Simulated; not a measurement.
# ErS (Fm-3m): settings compared

The runs below take ErS through relaxation of cell and atoms, with LDA, PBE.

Everything below comes from runs of the program. Logs are shortened: lines on timing, memory, paths and dates and some standing lists are left out, and cuts for length are marked.

### 1 The crystal as given

Symmetry: Fm-3m, No. 225, cubic system. Conventional cell: a = 5.442 Å, b = 5.442 Å, c = 5.442 Å, α = 90.00°, β = 90.00°, γ = 90.00°. Er (site symmetry m-3m) is surrounded by 6 S at 2.72 Å. S (site symmetry m-3m) is surrounded by 6 Er at 2.72 Å.

### 2 Relaxation of cell and atoms, LDA, collinear spin, ferromagnetic start, target pressure 30 GPa, at which the enthalpy is minimised

The input, input.yaml:

```yaml
crystal:
  lattice:
    - [0.0, 2.721, 2.721]
    - [2.721, 0.0, 2.721]
    - [2.721, 2.721, 0.0]
  atoms:
    - { symbol: Er, position: [0.0, 0.0, 0.0], spin: 3.0 }
    - { symbol: S, position: [0.5, 0.5, 0.5] }
hamiltonian:
  xc: lda
  pseudopotentials: { kind: paw }
magnetization:
  spin_polarized: true
kpoints:
  mp_grid: { grid: [6, 6, 6] }
scf:
  occupations: { method: fermi_dirac, width: 0.05 }
output:
  forces: true
  stress: true
  eigenvalues: true
relax:
  f_tol: 0.01
  max_steps: 40
  cell: { stress_tol: 0.05, p_target: 30.0 }
```

Potentials or basis: built-in PAW.

The run is started by

```sh
> dft run input.yaml --threads 2 --pin off --max-ram 5632MiB --backend cpu --events-out ev --progress --plain --runs-dir out
```

The program printed:

```text
Warning: RAYON_NUM_THREADS=2 ignored (pool sized by the plan → 2); use --threads N
Engine: dft, aarch64-unknown-linux-gnu
Pseudopotentials: kind: paw
Pseudopotential: Er, paw, valence charge 22, recommended cutoff 420 eV (normal), Er.paw
Pseudopotential: S, paw, valence charge 6, recommended cutoff 420 eV (normal), S.paw
Functional definition: SPW92
  exchange = slater_x
  correlation = pw_c
Crystal: 2 atoms, lattice volume = 40.292 Å³
Basis set: ecut = 420 eV, 749 PW (Γ)
Bands: 20, of which v1, the nominal top of the filled ones, is band 14 counted from 1 (13 counted from 0)
Symmetry: 48 space group operations
Space group: Fm-3m (ITA 225), of the structure as read, at distance tolerance 3.4e-5 Å
Magnetic group: BNS 225.116 (UNI 1618), of the structure as read, at distance tolerance 3.4e-5 Å
k-points: 16 of 216
Non-local potential: Er, projectors of the file, l = 0: 3, l = 1: 2, l = 2: 2, l = 3: 3
Non-local potential: S, projectors of the file, l = 0: 2, l = 1: 2, l = 2: 2
PAW form: soft (Blöchl's): semilocal exchange-correlation on the pseudo side does not see the compensation charge
PAW frozen core: Er, regenerated for the run's functional, and the local potential with it (the file was generated under x = pbe(κ = 0.804, μ = 0.2195149727645171), c = pbe(β = 0.06672455060314922))
PAW frozen core: S, regenerated for the run's functional, and the local potential with it (the file was generated under x = pbe(κ = 0.804, μ = 0.2195149727645171), c = pbe(β = 0.06672455060314922))
PAW one-centre angular grid: Er, 590 points (default); XC on 64 Gauss nodes
PAW one-centre angular grid: S, 110 points (default); XC on 64 Gauss nodes
Initial density: superposition of atomic densities (chi_scale 0.1, normalization cell, long waves kept (reshape's long-wave potential 0.00 eV rms))
Starting moments: Σ|m| = 3 μB on 1 of 2 sites
Initial wavefunctions: pseudopotential atomic-orbital guess
Functional: x = slater, c = lda
iter 1 solved again at ethr=2.97e-3 eV; its pass at ethr=3.10e-3 eV (dr2=8.31e-1 eV) is discarded
SCF iter   1: F=—  HF=-12736.766957 eV  |F-HF|=—  |Δ(HF+E_count)|=         —  Δρ=2.80e-2 (↑1.74e-2 ↓2.80e-2)  dr2=8.38e-1  dr2_m=5.82e-2  M=2.333 μB ∫|m|=2.388 μB  β_m=0.30  ethr=2.97e-3  ⟨swp⟩=1.1  Hψ=3945  notcnv=0
Mixer restart at iter 1: flushing history
preconditioner: auto → Kerker (q_TF=auto, 2.568 Å⁻¹)  [metal: Δε(μ)=0.003 eV  Ē_g=11.113 eV  σ=0.050 eV  W_gap=0.02  n_scr=14 (ndim 8)  ℏωp=29.8 eV  f_vac=0.000  D(μ)=19.38/eV (n_scr^D=536)]
spin=Collinear: Kerker preconditioning applied to the charge; magnetization (m = ρ↑ − ρ↓) channel mixes plain (no charge-response kernel on spin).
SCF iter   2: F=—  HF=-12736.751631 eV  |F-HF|=—  |Δ(HF+E_count)|=   1.53e-2  Δρ=1.82e-2 (↑1.25e-2 ↓1.82e-2)  dr2=3.35e-1  dr2_m=2.99e-2  M=2.316 μB ∫|m|=2.391 μB  β_m=0.48  ethr=2.97e-3  ⟨swp⟩=2.7  Hψ=1076  notcnv=0
SCF iter   3: F=—  HF=-12736.726013 eV  |F-HF|=—  |Δ(HF+E_count)|=         —  Δρ=1.20e-2 (↑6.30e-3 ↓1.20e-2)  dr2=1.63e-1  dr2_m=7.12e-3  M=2.279 μB ∫|m|=2.372 μB  β_m=0.48  ethr=1.20e-3  ⟨swp⟩=2.4  Hψ=1315  notcnv=0  defer=15
Mixer restart at iter 3: flushing history
SCF iter   4: F=—  HF=-12736.724147 eV  |F-HF|=—  |Δ(HF+E_count)|=   1.87e-3  Δρ=5.95e-3 (↑5.40e-3 ↓5.95e-3)  dr2=2.65e-2  dr2_m=1.73e-3  M=2.275 μB ∫|m|=2.392 μB  β_m=0.48  ethr=5.82e-4  ⟨swp⟩=3.0  Hψ=1392  notcnv=0  defer=15
SCF iter   5: F=—  HF=-12736.708306 eV  |F-HF|=—  |Δ(HF+E_count)|=   1.58e-2  Δρ=4.74e-3 (↑2.78e-3 ↓4.74e-3)  dr2=2.96e-2  dr2_m=1.07e-3  M=2.264 μB ∫|m|=2.384 μB  β_m=0.43  ethr=9.47e-5  ⟨swp⟩=2.2  Hψ=1502  notcnv=0  defer=15
SCF iter   6: F=—  HF=-12736.702026 eV  |F-HF|=—  |Δ(HF+E_count)|=   6.28e-3  Δρ=1.67e-3 (↑1.34e-3 ↓1.67e-3)  dr2=2.56e-3  dr2_m=5.23e-5  M=2.258 μB ∫|m|=2.398 μB  β_m=0.78  ethr=9.47e-5  ⟨swp⟩=2.9  Hψ=1329  notcnv=0  defer=15
SCF iter   7: F=—  HF=-12736.703461 eV  |F-HF|=—  |Δ(HF+E_count)|=   1.43e-3  Δρ=9.93e-4 (↑3.00e-4 ↓9.93e-4)  dr2=2.29e-4  dr2_m=1.27e-4  M=2.271 μB ∫|m|=2.409 μB  β_m=0.81  ethr=9.15e-6  ⟨swp⟩=2.0  Hψ=1381  notcnv=0  defer=15
SCF iter   8: F=—  HF=-12736.703869 eV  |F-HF|=—  |Δ(HF+E_count)|=   4.07e-4  Δρ=5.76e-4 (↑2.27e-4 ↓5.76e-4)  dr2=8.99e-5  dr2_m=5.32e-5  M=2.276 μB ∫|m|=2.414 μB  β_m=0.91  ethr=8.17e-7  ⟨swp⟩=2.0  Hψ=1098  notcnv=0  defer=15
SCF iter   9: F=—  HF=-12736.703988 eV  |F-HF|=—  |Δ(HF+E_count)|=   1.19e-4  Δρ=9.48e-5 (↑2.65e-5 ↓9.48e-5)  dr2=5.83e-6  dr2_m=8.07e-7  M=2.279 μB ∫|m|=2.417 μB  β_m=0.95  ethr=3.21e-7  ⟨swp⟩=2.2  Hψ=1131  notcnv=0  defer=15
SCF iter  10: F=—  HF=-12736.703992 eV  |F-HF|=—  |Δ(HF+E_count)|=   4.47e-6  Δρ=1.69e-5 (↑1.69e-5 ↓1.34e-5)  dr2=2.04e-7  dr2_m=3.32e-8  M=2.280 μB ∫|m|=2.417 μB  β_m=0.98  ethr=2.08e-8  ⟨swp⟩=2.8  Hψ=1274  notcnv=0  defer=15
SCF iter  11: F=—  HF=-12736.703992 eV  |F-HF|=—  |Δ(HF+E_count)|=   1.70e-7  Δρ=1.11e-5 (↑3.15e-6 ↓1.11e-5)  dr2=3.06e-8  dr2_m=1.02e-8  M=2.280 μB ∫|m|=2.418 μB  β_m=0.94  ethr=7.29e-10  ⟨swp⟩=2.0  Hψ=1098  notcnv=0  defer=15
SCF iter  12: F=—  HF=-12736.703992 eV  |F-HF|=—  |Δ(HF+E_count)|=   2.62e-7  Δρ=2.71e-6 (↑5.70e-7 ↓2.71e-6)  dr2=2.96e-9  dr2_m=5.94e-10  M=2.280 μB ∫|m|=2.417 μB  β_m=0.97  ethr=1.09e-10  ⟨swp⟩=2.8  Hψ=1242  notcnv=0  defer=15
[... 65 lines left out ...]
SCF iter   5: F=—  HF=-12736.111493 eV  |F-HF|=—  |Δ(HF+E_count)|=   2.75e-7  Δρ=1.25e-5 (↑6.01e-6 ↓1.25e-5)  dr2=2.82e-8  dr2_m=1.96e-8  M=2.354 μB ∫|m|=2.478 μB  β_m=0.72  ethr=1.08e-9  ⟨swp⟩=2.7  Hψ=1178  notcnv=0
SCF iter   6: F=-12736.111492 eV  HF=-12736.111493 eV  |F-HF|=1.87e-7  |Δ(HF+E_count)|=   5.93e-8  Δρ=2.05e-5 (↑5.31e-6 ↓2.05e-5)  dr2=1.77e-7  dr2_m=1.89e-8  M=2.353 μB ∫|m|=2.478 μB  ethr=1.01e-10  ⟨swp⟩=4.2  Hψ=3171  notcnv=0
SCF 5 converged in 6 iterations: F = -12736.111492 eV  dr2 = 1.77e-7
relax step   5: F+E_penalty+E_count = -12736.11149247 eV  Δ(F+E_penalty+E_count) = +2.580e-2 eV  max|allowed force component| = 4.832e-30 eV/Å  Δτ_max = 0.0000 Å  P = +30.001 GPa  Ω = 31.586 Å³  energy of the carried Pulay correction = +1.862e-3 eV  (6 SCF iters, dr2 threshold 2.00e-7 eV, accepted)
Initial wavefunctions: pseudopotential atomic-orbital guess (no wavefunctions were taken with the density)
iter 1 solved again at ethr=2.27e-8 eV; its pass at ethr=3.10e-3 eV (dr2=6.35e-6 eV) is discarded
SCF iter   1: F=—  HF=-12736.110012 eV  |F-HF|=—  |Δ(HF+E_count)|=         —  Δρ=1.45e-4 (↑1.02e-4 ↓1.45e-4)  dr2=4.57e-6  dr2_m=8.59e-7  M=2.354 μB ∫|m|=2.478 μB  β_m=0.65  ethr=2.27e-8  ⟨swp⟩=4.8  Hψ=5890  notcnv=0
preconditioner: auto → Kerker (q_TF=auto, 2.674 Å⁻¹)  [metal: Δε(μ)=0.010 eV  Ē_g=11.991 eV  σ=0.050 eV  W_gap=0.05  n_scr=14 (ndim 8)  ℏωp=33.7 eV  f_vac=0.000  D(μ)=10.32/eV (n_scr^D=258)]
spin=Collinear: Kerker preconditioning applied to the charge; magnetization (m = ρ↑ − ρ↓) channel mixes plain (no charge-response kernel on spin).
SCF iter   2: F=—  HF=-12736.110013 eV  |F-HF|=—  |Δ(HF+E_count)|=   1.22e-6  Δρ=6.92e-5 (↑5.16e-5 ↓6.92e-5)  dr2=2.15e-6  dr2_m=9.74e-8  M=2.354 μB ∫|m|=2.478 μB  β_m=0.65  ethr=1.63e-8  ⟨swp⟩=2.3  Hψ=906  notcnv=0
SCF iter   3: F=—  HF=-12736.110012 eV  |F-HF|=—  |Δ(HF+E_count)|=   2.70e-7  Δρ=3.04e-5 (↑1.68e-5 ↓3.04e-5)  dr2=3.85e-7  dr2_m=1.55e-8  M=2.354 μB ∫|m|=2.478 μB  β_m=0.49  ethr=7.69e-9  ⟨swp⟩=2.0  Hψ=1098  notcnv=0
SCF iter   4: F=—  HF=-12736.110012 eV  |F-HF|=—  |Δ(HF+E_count)|=   1.70e-7  Δρ=8.41e-6 (↑7.88e-6 ↓8.41e-6)  dr2=1.65e-8  dr2_m=1.25e-8  M=2.354 μB ∫|m|=2.478 μB  β_m=0.73  ethr=1.38e-9  ⟨swp⟩=2.2  Hψ=1133  notcnv=0
SCF iter   5: F=—  HF=-12736.110012 eV  |F-HF|=—  |Δ(HF+E_count)|=   1.73e-7  Δρ=1.21e-5 (↑2.18e-6 ↓1.21e-5)  dr2=3.57e-8  dr2_m=9.31e-9  M=2.354 μB ∫|m|=2.478 μB  β_m=0.87  ethr=5.90e-11  ⟨swp⟩=2.9  Hψ=1274  notcnv=0
SCF iter   6: F=—  HF=-12736.110013 eV  |F-HF|=—  |Δ(HF+E_count)|=   1.70e-7  Δρ=2.40e-6 (↑1.81e-6 ↓2.40e-6)  dr2=4.81e-9  dr2_m=5.41e-10  M=2.354 μB ∫|m|=2.478 μB  β_m=0.93  ethr=5.90e-11  ⟨swp⟩=3.2  Hψ=1324  notcnv=0
SCF iter   7: F=—  HF=-12736.110013 eV  |F-HF|=—  |Δ(HF+E_count)|=  8.22e-10  Δρ=1.41e-6 (↑5.17e-7 ↓1.41e-6)  dr2=1.11e-9  dr2_m=8.00e-11  M=2.354 μB ∫|m|=2.478 μB  β_m=0.97  ethr=1.72e-11  ⟨swp⟩=2.0  Hψ=1098  notcnv=0
SCF iter   8: F=—  HF=-12736.110013 eV  |F-HF|=—  |Δ(HF+E_count)|=  5.88e-10  Δρ=2.01e-7 (↑1.41e-7 ↓2.01e-7)  dr2=3.85e-11  dr2_m=8.25e-13  M=2.354 μB ∫|m|=2.478 μB  β_m=0.98  ethr=3.97e-12  ⟨swp⟩=2.0  Hψ=1103  notcnv=0
SCF iter   9: F=—  HF=-12736.110013 eV  |F-HF|=—  |Δ(HF+E_count)|=  5.46e-12  Δρ=3.59e-8 (↑3.59e-8 ↓3.27e-8)  dr2=1.61e-12  dr2_m=3.09e-14  M=2.354 μB ∫|m|=2.478 μB  β_m=0.99  ethr=1.00e-12  ⟨swp⟩=1.1  Hψ=651  notcnv=0
SCF iter  10: F=-12736.110013 eV  HF=-12736.110013 eV  |F-HF|=1.82e-12  |Δ(HF+E_count)|=  3.64e-12  Δρ=3.64e-8 (↑8.42e-9 ↓3.64e-8)  dr2=3.03e-13  dr2_m=7.95e-14  M=2.354 μB ∫|m|=2.478 μB  ethr=1.00e-12  ⟨swp⟩=5.2  Hψ=3182  notcnv=0
SCF 6 converged in 10 iterations: F = -12736.110013 eV  dr2 = 3.03e-13
relax step   6: F+E_penalty+E_count = -12736.11001262 eV  Δ(F+E_penalty+E_count) = +1.480e-3 eV  max|allowed force component| = 1.808e-30 eV/Å  Δτ_max = 0.0000 Å  P = +29.992 GPa  Ω = 31.586 Å³  stress off target by 8.40e-3 GPa  SCF on the basis re-selected at this cell (its energy is not comparable with the rows above)  (10 SCF iters)
basis re-selected at this cell: Δ(F+E_penalty+E_count) = +1.480e-3 eV, ΔP = -0.010 GPa vs the last step (what re-selecting the basis moved, of the pressure what is left beyond the Pulay correction that the steps carried, after the strain that the cell walked since its last selection, with what the two solves' SCF thresholds leave and, on support functions, any second-order correction that the steps lacked; it is no measure of the basis error at this ecutwfc). The dense FFT grid was sized anew with the basis: this SCF ran on 24×24×24 points, the steps before it on 27×27×27, so part of this shift can come from that change (see relax.cell in the input reference). This SCF's stress stands 8.40e-3 GPa from its target on what of the cell is left free (relax.cell.stress_tol is 5.00e-2 GPa) and its largest allowed force component is 1.81e-30 eV/Å (relax.f_tol is 1.00e-2 eV/Å): within both
SCF converged after 10 iterations
Magnetization: 2.3536 μB (15.1768 up, 12.8232 down)
Absolute magnetization: 2.4751 μB (∫|ρ↑−ρ↓|, with the PAW one-centre terms)
Spin contamination: 0.0560 ħ² per cell (⟨S²⟩ above its minimum at these occupations)
Per-site moments (μB) at R_I (Å): [(2.4058818159492477, 1.034933688679792), (0.0021280330064264285, 1.034933688679792)]
Free energy (F): -12736.110013 eV
Harris-Foulkes:  -12736.110013 eV  (|F-HF|=1.82e-12)
Internal energy: -12736.024962 eV  (E = F + TS)
E sigma→0 (E₀):  -12736.067487 eV
Entropy (-TS):   -0.085051 eV (-42.525 meV/atom)
Fermi energy:    17.637707 eV
--- Per-component energies (eV) ---
  E_band       = 191.184479
  E_kinetic    = 510.465742
  E_local      = -4137.446361  (includes V_loc(G=0)·N_el)
  E_nonlocal   = 699.923412
  E_hartree    = 1793.167779
  E_xc         = -300.389436
  E_vxc        = -329.093037  (∫ρ·V_xc dr)
  E_paw        = -7470.145227  (= ΣΔE_a)
  E_vpaw       = -139.000794  (= ΣTr[D̂ρ^β])
  E_aug_tail   = 0.000002  (compensation charges beyond the density's cutoff)
  E_ewald      = -3833.628894
  E_core_change = 2.028020  (= ΣΔE_core)
  E_smearing   = -0.085051  (= −TS)
  E_closure    = -0.000000  (closes the sum)
  Σ components = -12736.110013   (vs F -12736.110013, Δ=0.00e0)
--- Forces (eV/Å), atoms counted from 1 ---
  atom   1  Er    -0.00000000     0.00000000     0.00000000
  atom   2  S      0.00000000     0.00000000     0.00000000
  max |Σ_I F_I| component: 3.22e-30 eV/Å
--- Stress (GPa, compression-positive) ---
       29.991602      -0.000000      -0.000000
       -0.000000      29.991602      -0.000000
       -0.000000       0.000000      29.991602
  P = ⅓ Tr σ = 29.9916 GPa (299.916 kbar)
--- Band table (eV; the first three rows and the last of 32) ---
  k-point 0 ↑: bands = ["-31.1123", "-5.1079", "-5.1079", "-5.1079", "2.4663", "14.3220", "14.3220", "14.3220", "15.2349", "15.9786", "15.9786", "15.9786", "17.0733", "17.0733", "17.0733", "18.4322", "18.4322", "18.4322", "19.7232", "19.7232"]
  k-point 1 ↑: bands = ["-31.0987", "-5.4207", "-5.1266", "-5.1266", "3.0826", "13.3630", "13.9181", "13.9181", "15.2416", "15.9123", "15.9123", "15.9802", "16.1154", "16.2192", "16.2192", "19.1328", "19.2571", "19.2571", "21.6651", "21.6651"]
  k-point 2 ↑: bands = ["-31.0714", "-5.9610", "-5.1634", "-5.1634", "4.3854", "11.3613", "13.0960", "13.0960", "15.2889", "15.7209", "15.7369", "15.7369", "15.8443", "15.8443", "15.9835", "20.2040", "21.2269", "21.2269", "24.9758", "25.1131"]
  k-point 15 ↓: bands = ["-30.0848", "-5.1588", "-4.9001", "-4.8512", "3.9497", "12.9683", "13.4404", "13.7266", "16.9358", "17.3368", "17.5156", "17.5427", "17.5519", "17.7163", "17.7641", "18.9450", "22.4946", "22.5905", "24.6618", "25.2484"]
--- Relaxed structure (5 steps of the walk, 5 accepted, 1 SCFs on fresh bases) ---
  F+E_penalty+E_count = -12736.11001262 eV   max|allowed force component| = 1.808e-30 eV/Å   (the final SCF, on the basis selected at the relaxed cell)
  cell:  # Å, volume = 31.5861 Å³
    - [-3.0635924342015402e-33, 2.508930154375253, 2.508930154375253]
    - [2.508930154375253, 9.044285352620342e-34, 2.508930154375253]
    - [2.508930154375253, 2.508930154375253, -1.8470723619246523e-34]
  atoms:
    - { symbol: Er, position: [-6.266999160559866e-36, 5.898352151114677e-36, 6.6356461700011e-36] }
    - { symbol: S, position: [0.5, 0.5, 0.5] }
```

It took 9.8 s on 2 threads of Arm Neoverse V1, shared host; peak memory 0.31 GiB.

Results:

| Item | Value |
| --- | --- |
| Free energy | -12736.1100 eV |
| Relaxed volume | 15.79 Å³/atom |
| Relaxed cell | a = 3.548 Å, b = 3.548 Å, c = 3.548 Å, α = 60.00°, β = 60.00°, γ = 60.00° |
| Space group after relaxing (to 0.05 Å) | Fm-3m (No. 225) |
| Energy change on relaxing (the enthalpy is what falls) | +297.0 meV/atom |
| Ionic steps | 6 |
| Pressure after relaxing | 30.0 GPa |
| Band gap on the k mesh | none (metal or under the smearing width) |
| Net moment | 2.35 μB per cell |
| Absolute moment | 2.48 μB per cell |
| Site moments | Er +2.41; S +0.00 μB |

Step by step:
```csv
step,energy change (eV),largest force (eV/Å),volume (Å³)
1,0.0000,0.0000,40.29
2,0.1781,0.0000,34.68
3,0.8188,0.0000,30.51
4,0.5667,0.0000,31.73
5,0.5925,0.0000,31.59
6,0.5940,0.0000,31.59
```

Final structure:
```cif
data_structure
_symmetry_space_group_name_H-M 'P 1'
_symmetry_Int_Tables_number 1
_cell_length_a 3.5482
_cell_length_b 3.5482
_cell_length_c 3.5482
_cell_angle_alpha 60.000
_cell_angle_beta 60.000
_cell_angle_gamma 60.000
_cell_volume 31.59
loop_
_atom_site_label
_atom_site_type_symbol
_atom_site_fract_x
_atom_site_fract_y
_atom_site_fract_z
_atom_site_occupancy
Er1 Er 0.00000 0.00000 0.00000 1
S1 S 0.50000 0.50000 0.50000 1
```

Caveat: the volume moved by over 15 %; the magnetic or orbital state may not be the lowest; the plane-wave basis is chosen anew once the cell has moved, so the energies of steps on either side of that aren't comparable; spin-orbit coupling is left out, which moves the levels of the heavy elements; without U or exact exchange the f levels are misplaced, which can shift volumes; the PAW data sets come from PBE, with cores solved anew for the run's functional, which leaves a small shift of forces and pressure. Zero-point motion and thermal expansion aren't in these numbers.

(Continued in part 2 of 2.)
